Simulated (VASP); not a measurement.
Bi2Pd (Froodite):

```xyz
6
Lattice="6.3700 -2.1250 0.0000 6.3700 2.1250 0.0000 -1.2339 0.0000 5.5290" Properties=species:S:1:pos:R:3 pbc="T T T"
Bi    5.1501    0.0000    1.1279
Bi    6.3561    0.0000    4.4011
Bi    9.9148    0.0000    3.7542
Bi    1.5914    0.0000    1.7748
Pd    9.6387    0.0000    0.9952
Pd    1.8675    0.0000    4.5338
```

* Program: VASP 6.6.1
* Task: relaxation of cell and atoms
* Functional: revPBE
* Dispersion: D3
* Potentials or basis: VASP PAW PBE potentials, release 64 (Bi_d, Pd)
* Cutoff: 600 eV
* k mesh: 5 × 5 × 4
* Occupations: fermi-dirac, width 0.05 eV
* Spin: no spin polarisation

At the start: pressure 1.2 GPa; volume 24.95 Å³/atom.

Problem. Where does the relaxation end?

Solution. Over 23 steps the energy falls by 17.4 meV/atom and the volume is 24.82 Å³/atom (-0.5 %); space group C2/m (No. 12, to 0.05 Å).

The path:
| step | energy change (eV) | largest force (eV/Å) | pressure (GPa) | volume (Å³) |
| --- | --- | --- | --- | --- |
| 1 | 0.0000 | 0.5667 | 1.22 | 149.68 |
| 2 | -0.0360 | 0.2432 | -1.49 | 153.84 |
| 3 | -0.0374 | 0.2933 | -1.05 | 153.14 |
| 4 | -0.0672 | 0.2089 | -0.56 | 151.24 |
| 5 | -0.0807 | 0.1464 | 0.08 | 149.16 |
| 6 | -0.0808 | 0.1463 | 0.14 | 148.95 |
| 7 | -0.0861 | 0.1094 | -0.04 | 149.06 |
| 8 | -0.0886 | 0.1595 | -0.36 | 149.26 |
| 9 | -0.0890 | 0.1375 | -0.29 | 149.20 |
| 10 | -0.0924 | 0.1207 | 0.20 | 148.22 |
| 11 | -0.0927 | 0.1173 | 0.37 | 147.89 |
| 12 | -0.0961 | 0.1050 | 0.25 | 148.13 |
| 13 | -0.0992 | 0.0824 | 0.03 | 148.59 |
| 14 | -0.0993 | 0.0914 | 0.00 | 148.68 |
| 15 | -0.1016 | 0.0680 | -0.02 | 148.79 |
| 16 | -0.1036 | 0.0301 | -0.05 | 149.13 |
| 17 | -0.1038 | 0.0296 | -0.06 | 149.05 |
| 18 | -0.1040 | 0.0154 | 0.10 | 148.75 |
| 19 | -0.1040 | 0.0163 | 0.10 | 148.76 |
| 20 | -0.1042 | 0.0181 | 0.01 | 148.91 |
| 21 | -0.1042 | 0.0211 | -0.01 | 148.95 |
| 22 | -0.1043 | 0.0157 | -0.01 | 148.95 |
| 23 | -0.1043 | 0.0091 | 0.00 | 148.94 |

Final structure:
```
Bi Pd
1.0
     6.22450   -2.15978   -0.05471
     6.22450    2.15978   -0.05471
    -1.25417    0.00000    5.55060
Bi Pd
4 2
Direct
  0.43515 0.43515 0.21393
  0.56485 0.56485 0.78607
  0.84345 0.84345 0.68781
  0.15655 0.15655 0.31219
  0.78230 0.78230 0.17860
  0.21770 0.21770 0.82140
```

Caveat: the PAW data sets were made with another functional, which shifts forces and pressure a little; pairwise dispersion overbinds metals, which lowers pressure and volume.

Timing: the revPBE+D3 cell relaxation behind this (6 atoms in its input) took 55 min of wall time on one MPI rank of AMD EPYC 9R45 (Zen 5). Launch command: `mpirun -np 1 vasp_std > vasp.out`. The host was shared, so the time is rough.
